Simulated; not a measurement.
# How far is PAW off for KMgH3?

```
K Mg H
1.0
     4.02500    0.00000    0.00000
     0.00000    4.02500    0.00000
     0.00000    0.00000    4.02500
K Mg H
1 1 3
Cartesian
  0.0000 0.0000 0.0000
  2.0125 2.0125 2.0125
  0.0000 2.0125 2.0125
  2.0125 0.0000 2.0125
  2.0125 2.0125 0.0000
```

Atom numbers follow the list: K1, Mg2, H3, H4, H5.

The cell is COD entry 1539294, as deposited and not checked against the literature; nothing was relaxed.

All numbers are computed: DFT, PBE, PAW with the program's default frozen-core files, scalar-relativistic; DFT, PBE, all-electron LAPW, scalar-relativistic.

For PAW: a Γ-centred 6×6×6 k mesh, Fermi–Dirac smearing of 0.03 eV, cutoff 420 eV, no spin polarisation. LAPW targets a basis error of 0.5 meV/atom. The runs share mesh, smearing and spin set-up. Plane-wave (PAW) pressures include the program's estimate of the Pulay term.

Stress and pressure are positive in compression.

Levels count from the top of the valence band.

PAW results:

```
                      quantity     PAW
                pressure (GPa)   -0.04
                 band gap (eV)   2.451
highest filled level at R (eV)  -2.051
  lowest empty level at R (eV)   2.451
highest filled level at Γ (eV)  -0.440
  lowest empty level at Γ (eV)   5.865
highest filled level at X (eV)   0.000
  lowest empty level at X (eV)   5.441
```

(1) What does LAPW (all electrons) give for the same quantities?

## Answers

(1) 
| quantity | LAPW |
| --- | --- |
| pressure (GPa) | -0.05 |
| band gap (eV) | 2.445 |
| highest filled level at R (eV) | -2.051 |
| lowest empty level at R (eV) | 2.445 |
| highest filled level at Γ (eV) | -0.440 |
| lowest empty level at Γ (eV) | 5.861 |
| highest filled level at X (eV) | 0.000 |
| lowest empty level at X (eV) | 5.438 |

Of two timed runs behind this (inputs of 5 atoms), the shorter took 9.5 s of wall time and the longer 21 s, on 2 threads (processor not recorded). The program was a development build.
